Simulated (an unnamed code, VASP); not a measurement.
**Cross-check of PbSe between VASP and the unnamed code**

Aim: how closely do two programs agree when they are given the same cell, functional and k mesh? The cell comes out of the VASP series on this material, whose earlier steps may have relaxed, scaled or displaced it; both programs get it as it stands.

Calculated with the unnamed code; plane waves, with VASP 6.6.1 beside it; band structure at PBE, spin-orbit coupling, single point at PBE, spin-orbit coupling and band structure at PBE.

## (1) The structure

It takes space group Fm-3m (No. 225, cubic). The conventional cell has a = 6.121 Å, b = 6.121 Å, c = 6.121 Å, α = 90.00°, β = 90.00°, γ = 90.00°. Nearest to Pb lie 6 Se at 3.06 Å. Se has 6 Pb at 3.06 Å nearest. Farther neighbours and most contacts between anions are not listed.

## (2) the unnamed code: band structure, PBE, spin-orbit coupling

The unnamed code runs on its fully relativistic PAW (standard-fr) files.

Levels along a path test the potential and the projectors away from the mesh points.

input.yaml

```yaml
crystal:
  lattice:
    - [0.0, 3.06065, 3.06065]
    - [3.06065, 0.0, 3.06065]
    - [3.06065, 3.06065, 0.0]
  atoms:
    - { symbol: Pb, position: [0.0, 0.0, 0.0] }
    - { symbol: Se, position: [0.5, 0.5, 0.5] }
hamiltonian:
  xc: pbe
  pseudopotentials: { kind: paw_fr }
magnetization:
  noncollinear: true
  spin_orbit: true
kpoints:
  mp_grid: { grid: [8, 8, 8] }
  band_path:
    path:
      - [0.0, 0.0, 0.0]
      - [0.16667, 0.0, 0.16667]
      - [0.33333, 0.0, 0.33333]
      - [0.5, 0.0, 0.5]
      - [0.5, 0.08333, 0.58333]
      - [0.5, 0.18333, 0.68333]
      - [0.5, 0.25, 0.75]
      - [0.45, 0.3, 0.75]
      - [0.40833, 0.34167, 0.75]
      - [0.35, 0.35, 0.7]
      - [0.225, 0.225, 0.45]
      - [0.075, 0.075, 0.15]
      - [0.03333, 0.03333, 0.03333]
      - [0.23333, 0.23333, 0.23333]
      - [0.4, 0.4, 0.4]
      - [0.5, 0.5, 0.5]
      - [0.51667, 0.46667, 0.51667]
      - [0.55833, 0.38333, 0.55833]
      - [0.60833, 0.28333, 0.60833]
      - [0.60833, 0.25, 0.64167]
      - [0.55833, 0.25, 0.69167]
      - [0.51667, 0.25, 0.73333]
      - [0.5, 0.3, 0.7]
      - [0.5, 0.38333, 0.61667]
      - [0.5, 0.48333, 0.51667]
      - [0.475, 0.475, 0.55]
      - [0.425, 0.425, 0.65]
      - [0.38333, 0.38333, 0.73333]
      - [0.59167, 0.18333, 0.59167]
      - [0.55, 0.1, 0.55]
      - [0.5, 0.0, 0.5]
    npoints: 1
scf:
  occupations: { method: gaussian, width: 0.02 }
  n_extra_bands: 14
output:
  forces: true
  stress: true
  eigenvalues: true
  write_density: true
  write_potential: true
  elf: true
  volumetric_format: npy
```

Run with:

```
> dft run input.yaml --threads 2 --pin off --max-ram 4608MiB --backend cpu --events-out ev --progress --plain --runs-dir out
```

Numbers of over 12 decimals in the logs are rounded to 6 here.

Output:

```text
scf.n_extra_bands = 14 over 30 filled bands (N_el = 30.0): the run solves 44 bands
Engine: dft, x86_64-unknown-linux-gnu
Pseudopotentials: kind: paw_fr
Pseudopotential: Pb, paw_fr, valence charge 14, recommended cutoff 420 eV (normal), Pb.paw#standard-fr
Pseudopotential: Se, paw_fr, valence charge 16, recommended cutoff 420 eV (normal), Se.paw#standard-fr
Functional definition: PBE
  parameter kappa = 0.804
  parameter beta = 0.066725
  exchange = pbe_x(kappa = kappa, mu = beta*pi^2/3)
  correlation = pbe_c(beta = beta)
non-collinear run that drives no moment, with spin-orbit: no starting moment large enough to seed its density (crystal.atoms[].spin), no starting occupations that ask for one, no magnetisation constraint and no magnetic field, so the semilocal B_xc is pinned to zero
Crystal: 2 atoms, lattice volume = 57.342 Å³
Basis set: ecut = 420 eV, 1139 PW (Γ), exchange–correlation on 60×60×60 points (8 copies of the dense FFT grid, shifted against one another)
Bands: 44, of which v1, the nominal top of the filled ones, is band 30 counted from 1 (29 counted from 0)
Symmetry: 48 space group operations + 48 with time reversal
Magnetic group: BNS 225.117 (UNI 1619), of the structure as read, at distance tolerance 3.9e-5 Å
k-points: 29 of 512
Projection manifold: j_resolved (fully-relativistic pseudo-atomic orbitals)
Non-local potential: Pb, projectors of the file, l = 0: 2, l = 1: 4, l = 2: 4, l = 3: 4
Non-local potential: Se, projectors of the file, l = 0: 2, l = 1: 4, l = 2: 6, l = 3: 2
PAW form: soft (Blöchl's): semilocal exchange-correlation on the pseudo side does not see the compensation charge
PAW one-centre angular grid: Pb, 590 points (default); XC on 96 Gauss nodes
PAW one-centre angular grid: Se, 590 points (default); XC on 96 Gauss nodes
Initial density: superposition of atomic densities (chi_scale 0.1, normalization cell, long waves kept (reshape's long-wave potential 0.00 eV rms))
Initial wavefunctions: pseudopotential atomic-orbital guess
Functional: x = pbe(κ = 0.804, μ = 0.219515), c = pbe(β = 0.066725)
SCF iter   1: F=—  HF=-17415.335482 eV  |F-HF|=—  |Δ(HF+E_count)|=         —  Δρ=1.90e-2  dr2=3.02e-1  dr2_m=0.00e0 (ungated)  ethr=3.10e-3  |M|=0.00e0 ∫|m|=0.00e0 μB  |m|>n=0.0e0 m-floor=0.0e0 τ_xc=0.0e0  β_m=0.30  ⟨swp⟩=8.4  Hψ=3247  notcnv=0  defer=46
preconditioner: auto → none  [insulator: Δε(μ)=0.034 eV  Ē_g=17.729 eV  σ=0.020 eV  W_gap=0.78  n_scr=14 (ndim 8)  ℏωp=21.9 eV  f_vac=0.000  D(μ)=0.42/eV (n_scr^D=0)  ε∞_Penn≈2.5]
SCF iter   2: F=—  HF=-17415.276144 eV  |F-HF|=—  |Δ(HF+E_count)|=   5.93e-2  Δρ=1.03e-2  dr2=5.95e-2  dr2_m=0.00e0 (ungated)  ethr=1.01e-3  |M|=0.00e0 ∫|m|=0.00e0 μB  |m|>n=0.0e0 m-floor=0.0e0 τ_xc=0.0e0  β_m=0.40  ⟨swp⟩=2.0  Hψ=858  notcnv=0  defer=204
SCF iter   3: F=—  HF=-17415.273177 eV  |F-HF|=—  |Δ(HF+E_count)|=   2.97e-3  Δρ=4.38e-3  dr2=9.06e-3  dr2_m=0.00e0 (ungated)  ethr=1.98e-4  |M|=0.00e0 ∫|m|=0.00e0 μB  |m|>n=0.0e0 m-floor=0.0e0 τ_xc=0.0e0  β_m=0.54  ⟨swp⟩=2.1  Hψ=657  notcnv=0  defer=204
SCF iter   4: F=—  HF=-17415.274846 eV  |F-HF|=—  |Δ(HF+E_count)|=   1.67e-3  Δρ=6.30e-4  dr2=1.39e-4  dr2_m=0.00e0 (ungated)  ethr=3.02e-5  |M|=0.00e0 ∫|m|=0.00e0 μB  |m|>n=0.0e0 m-floor=0.0e0 τ_xc=0.0e0  β_m=0.59  ⟨swp⟩=2.6  Hψ=785  notcnv=0  defer=204
SCF iter   5: F=—  HF=-17415.274930 eV  |F-HF|=—  |Δ(HF+E_count)|=   8.33e-5  Δρ=1.17e-4  dr2=4.65e-6  dr2_m=0.00e0 (ungated)  ethr=4.63e-7  |M|=0.00e0 ∫|m|=0.00e0 μB  |m|>n=0.0e0 m-floor=0.0e0 τ_xc=0.0e0  β_m=0.66  ⟨swp⟩=2.1  Hψ=713  notcnv=0  defer=204
SCF iter   6: F=—  HF=-17415.274931 eV  |F-HF|=—  |Δ(HF+E_count)|=   1.41e-6  Δρ=3.24e-5  dr2=3.51e-7  dr2_m=0.00e0 (ungated)  ethr=1.55e-8  |M|=0.00e0 ∫|m|=0.00e0 μB  |m|>n=0.0e0 m-floor=0.0e0 τ_xc=0.0e0  β_m=0.68  ⟨swp⟩=2.9  Hψ=951  notcnv=0  defer=204
SCF iter   7: F=-17415.274931 eV  HF=-17415.274931 eV  |F-HF|=7.81e-9  |Δ(HF+E_count)|=   2.48e-7  Δρ=4.52e-6  dr2=6.13e-9  dr2_m=0.00e0 (ungated)  ethr=3.33e-10  |M|=0.00e0 ∫|m|=0.00e0 μB  |m|>n=0.0e0 m-floor=0.0e0 τ_xc=0.0e0  ⟨swp⟩=15.7  Hψ=5140  notcnv=0
SCF 1 converged in 7 iterations: F = -17415.274931 eV  dr2 = 6.13e-9
  greatest PAW one-centre occupation: 0.999 electrons in one spin orbital (limit 2), on the Se atom at site 1 (counted from 0), in its partial waves of l = 2
NSCF: frozen V_eff on 31 k-points
SCF converged after 7 iterations
Magnetization: |M| = 0.0000 μB,  M = (+0.0000, +0.0000, +0.0000) μB
Absolute magnetization: 0.0000 μB (∫|m|)
  site 0: m = (+0.0000, +0.0000, +0.0000) μB, |m| = 0.0000 μB  (R = 1.26 Å)
  site 1: m = (+0.0000, +0.0000, +0.0000) μB, |m| = 0.0000 μB  (R = 1.26 Å)
Free energy (F): -17415.274931 eV
Harris-Foulkes:  -17415.274931 eV  (|F-HF|=7.81e-9)
Internal energy: -17415.274931 eV  (E = F + TS)
E sigma→0 (E₀):  -17415.274931 eV
Fermi energy:    8.920881 eV
--- Per-component energies (eV) ---
  E_band       = -425.561084
  E_kinetic    = 406.951441
  E_local      = -3526.967096  (includes V_loc(G=0)·N_el)
  E_nonlocal   = -244.923336
  E_hartree    = 1642.161095
  E_xc         = -325.691006
  E_vxc        = -231.480004  (∫ρ·V_xc dr)
  E_paw        = -12355.098267  (= ΣΔE_a)
  E_vpaw       = -113.462537  (= ΣTr[D̂ρ^β])
  E_aug_tail   = -0.000504  (compensation charges beyond the density's cutoff)
  E_ewald      = -3011.707258
  E_smearing   = -0.000000  (= −TS)
  E_closure    = -0.000000  (closes the sum)
  Σ components = -17415.274931   (vs F -17415.274931, Δ=0.00e0)
--- Forces (eV/Å), atoms counted from 1 ---
  atom   1  Pb     0.00000000    -0.00000000     0.00000000
  atom   2  Se     0.00000000    -0.00000000    -0.00000000
  max |Σ_I F_I| component: 9.99e-29 eV/Å
--- Stress (GPa, compression-positive) ---
        1.981998       0.000000       0.000000
        0.000000       1.981998       0.000000
       -0.000000      -0.000000       1.981998
  P = ⅓ Tr σ = 1.9820 GPa (19.820 kbar)
--- Band table (eV; the first three rows and the last of 29) ---
  k-point 0: bands = [... 26 lower, 7.2736, 7.2736, 7.2736, 7.2736, 12.0638, 12.0638, 14.4255, 14.4255, ... 10 higher]
  k-point 1: bands = [... 26 lower, 7.3058, 7.3058, 7.4864, 7.4864, 11.5142, 11.5142, 13.2999, 13.2999, ... 10 higher]
  k-point 2: bands = [... 26 lower, 7.4007, 7.4007, 7.9749, 7.9749, 10.4644, 10.4644, 11.8591, 11.8591, ... 10 higher]
  k-point 28: bands = [... 26 lower, 4.8218, 4.8218, 8.1774, 8.1774, 10.6731, 10.6731, 13.8486, 13.8486, ... 10 higher]
```

Wall time 5.8 s (2 threads of Intel Xeon 6975P-C (Granite Rapids), shared host); peak memory 0.59 GiB; 11 s of CPU time.

## (3) VASP: band structure, PBE, spin-orbit coupling

The same cell, functional, mesh and smearing now go to VASP, with its own data sets and cutoff.

Lines of VASP's logs that name or quote its potential files are left out.

INCAR

```
SYSTEM = PbSe
PREC = Accurate
ENCUT = 400
EDIFF = 1E-06
NELM = 100
ISMEAR = 0
SIGMA = 0.02
LREAL = .FALSE.
ALGO = Normal
GGA = PE
LNONCOLLINEAR = .TRUE.
MAGMOM = 0 0 0 0 0 0
NBANDS = 32
GGA_COMPAT = .FALSE.
LASPH = .TRUE.
LSORBIT = .TRUE.
LORBIT = 11
LWAVE = .FALSE.
LCHARG = .FALSE.
KPAR = 4
ISIF = 2
```

POSCAR

```
PbSe
1.0
    0.0000000000      3.0606500000      3.0606500000
    3.0606500000      0.0000000000      3.0606500000
    3.0606500000      3.0606500000      0.0000000000
Pb Se
1 1
Direct
    0.0000000000      0.0000000000      0.0000000000
    0.5000000000      0.5000000000      0.5000000000
```

KPOINTS

```
Automatic mesh
0
Gamma
8 8 8
0 0 0
```

KPOINTS_OPT

```
Line mode
16
Line-mode
Reciprocal
  0.00000000   0.00000000   0.00000000 GAMMA
  0.50000000   0.00000000   0.50000000 X

  0.50000000   0.00000000   0.50000000 X
  0.50000000   0.25000000   0.75000000 W

  0.50000000   0.25000000   0.75000000 W
  0.37500000   0.37500000   0.75000000 K

  0.37500000   0.37500000   0.75000000 K
  0.00000000   0.00000000   0.00000000 GAMMA

  0.00000000   0.00000000   0.00000000 GAMMA
  0.50000000   0.50000000   0.50000000 L

  0.50000000   0.50000000   0.50000000 L
  0.62500000   0.25000000   0.62500000 U

  0.62500000   0.25000000   0.62500000 U
  0.50000000   0.25000000   0.75000000 W

  0.50000000   0.25000000   0.75000000 W
  0.50000000   0.50000000   0.50000000 L

  0.50000000   0.50000000   0.50000000 L
  0.37500000   0.37500000   0.75000000 K

  0.62500000   0.25000000   0.62500000 U
  0.50000000   0.00000000   0.50000000 X
```

The projector-augmented-wave data sets are Pb_d and Se (PBE family, release 64).

Run with:

```
> mpirun -np 4 vasp_ncl
```

Output:

```text
[banner, memory and clock lines left out]
running    4 mpi-ranks, on    1 nodes
 distrk:  each k-point on    1 cores,    4 groups
 distr:  one band on    1 cores,    1 groups

 POSCAR found type information on POSCAR PbSe
 POSCAR found :  2 types and       2 ions
 LDA part: xc-table for (Slater+PW92), standard interpolation
 POSCAR, INCAR and KPOINTS ok, starting setup
 FFT: planning ... GRIDC
 FFT: planning ... GRID_SOFT
 FFT: planning ... GRID
 WAVECAR not read
 entering main loop
       N       E                     dE             d eps       ncg     rms          rms(c)
DAV:   1     0.190278002750E+03    0.19028E+03   -0.78277E+03  1856   0.107E+03
DAV:   2     0.102528703891E+02   -0.18003E+03   -0.17203E+03  1960   0.331E+02
DAV:   3    -0.810989331529E+01   -0.18363E+02   -0.18019E+02  2440   0.126E+02
DAV:   4    -0.881170506933E+01   -0.70181E+00   -0.70098E+00  2144   0.272E+01
DAV:   5    -0.884256408148E+01   -0.30859E-01   -0.30857E-01  2864   0.549E+00    0.269E+00
DAV:   6    -0.859749916035E+01    0.24506E+00   -0.52043E-01  2616   0.609E+00    0.151E+00
DAV:   7    -0.859909111209E+01   -0.15920E-02   -0.11828E-01  2312   0.175E+00    0.916E-01
DAV:   8    -0.860182281107E+01   -0.27317E-02   -0.87568E-03  2280   0.112E+00    0.427E-01
DAV:   9    -0.860219677762E+01   -0.37397E-03   -0.81859E-04  2256   0.257E-01    0.158E-01
DAV:  10    -0.860201707818E+01    0.17970E-03   -0.98619E-04  2616   0.355E-01    0.374E-02
DAV:  11    -0.860207245563E+01   -0.55377E-04   -0.16293E-04  2168   0.880E-02    0.124E-02
DAV:  12    -0.860207817774E+01   -0.57221E-05   -0.19139E-05  2576   0.487E-02    0.645E-03
DAV:  13    -0.860207807185E+01    0.10589E-06   -0.48298E-07  1608   0.674E-03
   1 F= -.86020781E+01 E0= -.86020778E+01  d E =-.561669E-06  mag=     0.0000    -0.0000    -0.0000
 Start KPOINTS_OPT (optional k-point list driver)
k-point batch [1-29\160]
       N       E                     dE             ncg
DAV:   1     0.216974179756E+04   -0.92017E+04     1856
DAV:   2    -0.308589811057E+04   -0.52556E+04     1936
DAV:   3    -0.359838827435E+04   -0.51249E+03     2480
DAV:   4    -0.361583742910E+04   -0.17449E+02     2256
DAV:   5    -0.361661280252E+04   -0.77537E+00     2968
DAV:   6    -0.361661963359E+04   -0.68311E-02     2312
DAV:   7    -0.361661987109E+04   -0.23751E-03     2944
DAV:   8    -0.361661987354E+04   -0.24454E-05     2072
DAV:   9    -0.361661987369E+04   -0.15136E-06     1592
[...]
k-point batch [146-160\160]
       N       E                     dE             ncg
DAV:   1     0.832136068191E+04   -0.73881E+04      960
DAV:   2     0.564750577115E+04   -0.26739E+04      960
DAV:   3     0.539353842540E+04   -0.25397E+03     1288
DAV:   4     0.538477499778E+04   -0.87634E+01     1152
DAV:   5     0.538438009691E+04   -0.39490E+00     1504
DAV:   6     0.538437477078E+04   -0.53261E-02     1200
DAV:   7     0.538437463599E+04   -0.13479E-03     1488
DAV:   8     0.538437463449E+04   -0.15005E-05     1056
DAV:   9     0.538437463442E+04   -0.71118E-07      816
```

From OUTCAR (step 3):

```text
ion  position               nearest neighbor table
   1  0.000  0.000  0.000-   2 3.06   2 3.06   2 3.06   2 3.06   2 3.06   2 3.06
   2  0.500  0.500  0.500-   1 3.06   1 3.06   1 3.06   1 3.06   1 3.06   1 3.06

  LATTYP: Found a face centered cubic cell.
 ALAT       =     6.1213000000

 Subroutine GETGRP returns: Found 48 space group operations
 (whereof 48 operations were pure point group operations)

The static configuration has the point symmetry O_h .

 Found     29 irreducible k-points:

   k-points           NKPTS =     29   k-points in BZ     NKDIM =     29   number of bands    NBANDS=     32

   dimension x,y,z NGX =    28 NGY =   28 NGZ =   28
   dimension x,y,z NGXF=    56 NGYF=   56 NGZF=   56

   ENCUT  =  400.0 eV  29.40 Ry    5.42 a.u.   7.06  7.06  7.06*2*pi/ulx,y,z

   NELECT =      20.0000    total number of electrons

 k-points in reciprocal lattice and weights: Automatic mesh
   0.00000000  0.00000000  0.00000000       0.002
   0.12500000  0.00000000  0.00000000       0.016
   0.25000000  0.00000000  0.00000000       0.016
   0.37500000  0.00000000  0.00000000       0.016
   0.50000000  0.00000000  0.00000000       0.008
   0.12500000  0.12500000  0.00000000       0.012
   0.25000000  0.12500000  0.00000000       0.047
   0.37500000  0.12500000  0.00000000       0.047
   0.50000000  0.12500000  0.00000000       0.047
[...]
-0.37500000  0.50000000  0.12500000       0.023
  -0.25000000  0.50000000  0.25000000       0.012

 average (electrostatic) potential at core
       1 -92.2152       2 -52.9938

 E-fermi :   5.0104

 k-point     1 :       0.0000    0.0000    0.0000
  band No.  band energies     occupation
    ...
     16       2.7015      1.00000
     17       3.3311      1.00000
     18       3.3311      1.00000
     19       3.3311      1.00000
     20       3.3311      1.00000
     21       8.2867      0.00000
     22       8.2867      0.00000
     23      10.4626      0.00000
     24      10.4626      0.00000
     25      10.4626      0.00000
    ...

 k-point     2 :       0.1250    0.0000    0.0000
  band No.  band energies     occupation
    ...
     16       2.8244      1.00000
     17       3.3632      1.00000
     18       3.3632      1.00000
     19       3.5415      1.00000
     20       3.5415      1.00000
     21       7.7092      0.00000
     22       7.7092      0.00000
     23       9.3376      0.00000
     24       9.3376      0.00000
     25       9.6808      0.00000
    ...

 k-point     3 :       0.2500    0.0000    0.0000
  band No.  band energies     occupation
    ...
     16       3.0458      1.00000
     17       3.4581      1.00000
     18       3.4581      1.00000
     19       4.0287      1.00000
     20       4.0287      1.00000
     21       6.6211      0.00000
     22       6.6211      0.00000
     23       7.9073      0.00000
     24       7.9073      0.00000
     25       8.4975      0.00000
    ...

  Total        0.7324250      0.7324250      0.7324250      0.0000000      0.0000000     -0.0000000
  in kB       20.4645743     20.4645743     20.4645743      0.0000000      0.0000000     -0.0000000
  external PRESSURE =      20.4645743 kB  Pullay stress =       0.0000000 kB

  energy-cutoff  :      400.00
  volume of cell :       57.34
      direct lattice vectors                 reciprocal lattice vectors
     0.000000000  3.060650000  3.060650000    -0.163363991  0.163363991  0.163363991
     3.060650000  0.000000000  3.060650000     0.163363991 -0.163363991  0.163363991
     3.060650000  3.060650000  0.000000000     0.163363991  0.163363991 -0.163363991

 POSITION                                       TOTAL-FORCE (eV/Angst)
 -----------------------------------------------------------------------------------
      0.00000      0.00000      0.00000         0.000000      0.000000      0.000000
      3.06065      3.06065      3.06065        -0.000000     -0.000000     -0.000000
 -----------------------------------------------------------------------------------
    total drift:                               -0.000000      0.000000      0.000000

  FREE ENERGIE OF THE ION-ELECTRON SYSTEM (eV)
  ---------------------------------------------------
  free  energy   TOTEN  =        -8.6020780718 eV

  energy  without entropy=       -8.6020775102  energy(sigma->0) =       -8.60207779

 Spin-Orbit-Coupling matrix elements
 Ion:    1  E_soc:     -0.8481867
 Ion:    2  E_soc:     -0.0487491

 total charge
# of ion       s       p       d       tot
------------------------------------------
    1        1.464   0.563   9.841  11.868
    2        1.472   2.319   0.018   3.809
--------------------------------------------------
tot          2.936   2.882   9.859  15.677

 magnetization (x)
# of ion       s       p       d       tot
------------------------------------------
    1       -0.000   0.000   0.000  -0.000
    2        0.000   0.000   0.000   0.000
--------------------------------------------------
tot         -0.000   0.000   0.000  -0.000

 magnetization (y)
# of ion       s       p       d       tot
------------------------------------------
    1       -0.000   0.000   0.000  -0.000
    2        0.000   0.000   0.000   0.000
--------------------------------------------------
tot         -0.000   0.000   0.000  -0.000

 magnetization (z)
# of ion       s       p       d       tot
------------------------------------------
    1        0.000   0.000  -0.000   0.000
    2        0.000   0.000   0.000   0.000
--------------------------------------------------
tot          0.000   0.000  -0.000   0.000

[... 3 further parts left out ...]
```

VASP adds spin-orbit coupling inside the spheres on scalar-relativistic partial waves, which describe the 6p1/2 states imperfectly, so such gaps can be off by a tenth of an eV or more.

(Part 1 of 2 ends here.)

[Lines on the potential files, build, host, timing and source positions are cut from VASP's logs without a mark.]

[Logs are printed without paths, hosts, clocks, repeated set-up lines and the standing remarks that a program may print on its own settings, such as how far it seeks lower states.]

[Hosts, paths, dates, database ids (printed as entryN), source tags and the programs' standing remarks are cut or masked in the printed files.]
